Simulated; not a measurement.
# NiO: the effect of functional

NiO:

```
CELL_PARAMETERS angstrom
0.00000 2.12681 2.12681
2.12681 0.00000 2.12681
2.12681 2.12681 0.00000
ATOMIC_POSITIONS crystal
Ni 0.00000 0.00000 0.00000
O 0.50000 0.50000 0.50000
```

The cell isn't the ideal one: volume scaled by 1.06.

Alike in all runs:

```yaml
Program: an electronic-structure code
Task: single point
Potentials_or_basis: all-electron LAPW, scalar-relativistic
Cutoff: 363 eV (chosen from the basis error)
Basis_error_allowed: 0.001 eV/atom
k_mesh: 11 × 11 × 11
Occupations: fermi-dirac, width 0.05 eV
Spin: collinear spin, ferromagnetic start
Starting_moments: "[1.0, 0.0] μB"
```

| functional | gap on the mesh (eV) | pressure (GPa) | moment (μB) |
| --- | --- | --- | --- |
| LDA | ? | ? | ? |
| PBEsol | none | -14.7 | 1.71 |
| r2SCAN | 1.11 | -9.1 | 2.00 |

Question: What does the run with functional LDA give?

Answer: gap on the mesh none; pressure -28.1 GPa; moment 0.31 μB.

Caveats: semilocal functionals often make such compounds metallic where correlation or magnetic order opens a gap, which also shifts bond lengths (some runs); a cell with one magnetic atom can't hold antiferromagnetic order, which such compounds often take (some runs); an odd mesh through Γ misses points on the zone boundary, where band edges often lie (some runs).

A gap of «none» marks a metal or a gap under the smearing width.

Wall times with 2 atoms in the input: PBEsol single point, 16 s; LDA single point, 34 s; r2SCAN single point, 35 s. They ran on 2 threads of Arm Neoverse V1. Launch command: `dft run input.yaml --threads 2 --pin off --max-ram 6144MiB --backend cpu --events-out ev --progress --plain --runs-dir out`. Each time covers all that its run computed. The hosts were shared, so the times are rough. The program was a development build.
